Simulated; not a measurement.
YbS under changes of volume

One of the cells (22.870 Å³/atom); the others are scaled copies at fixed shape and fractional positions:

```
Yb S
1.0
     0.00000    2.83850    2.83850
     2.83850    0.00000    2.83850
     2.83850    2.83850    0.00000
Yb S
1 1
Direct
  0.50000 0.50000 0.50000
  0.00000 0.00000 0.00000
```

```yaml
Program: an electronic-structure code
Functional: PBEsol
Dispersion: D3(BJ)
Potentials_or_basis: built-in PAW
Cutoff: "420 eV (not typed: the program's choice for these potentials)"
k_mesh: 8 × 8 × 8
Occupations: fermi-dirac, width 0.05 eV
Spin: collinear spin, ferromagnetic start
Starting_moments: "[1.0, 0.0] μB"
```

| volume (Å³/atom) | energy over the lowest point (meV/atom) | pressure (GPa) |
| --- | --- | --- |
| 21.498 | 0.00 | -6.3 |
| 21.955 | 19.61 | -7.3 |
| 22.413 | 41.89 | -8.2 |
| 22.870 | 66.53 | -9.0 |
| 23.327 | 93.21 | -9.7 |
| 23.785 | 121.69 | -10.3 |
| 24.242 | ? | ? |

What does the run at 24.242 Å³/atom give?

Energy over the lowest point 151.73 meV/atom; pressure -10.8 GPa.

Worked out: A Birch-Murnaghan fit of order 3 (a polynomial in V^(-2/3)) to the other rows has no minimum within the range. It gives 151.67 meV/atom at 24.242 Å³/atom, against the run's 151.73, and -dE/dV = -10.8 GPa, against -10.8.

Energies are extrapolated to zero smearing.

Caveats: without U or exact exchange the f levels are misplaced, which can shift volumes; pairwise dispersion overbinds metals, which lowers pressure and volume; the PAW data sets come from PBE, with cores solved anew for the run's functional, which leaves a small shift of forces and pressure; the starting moments weren't kept.

Timing: 7 timed runs behind this (PBEsol+D3(BJ) single point; inputs of 2 atoms) took 2.4 to 2.9 s of wall time each (median 2.5 s), on 2 threads of Arm Neoverse V2. Launch command: `dft run input.yaml --threads 2 --pin off --max-ram 5120MiB --backend cpu --events-out ev --progress --plain --runs-dir out`. The hosts were shared, so the times are rough. The program was a development build.
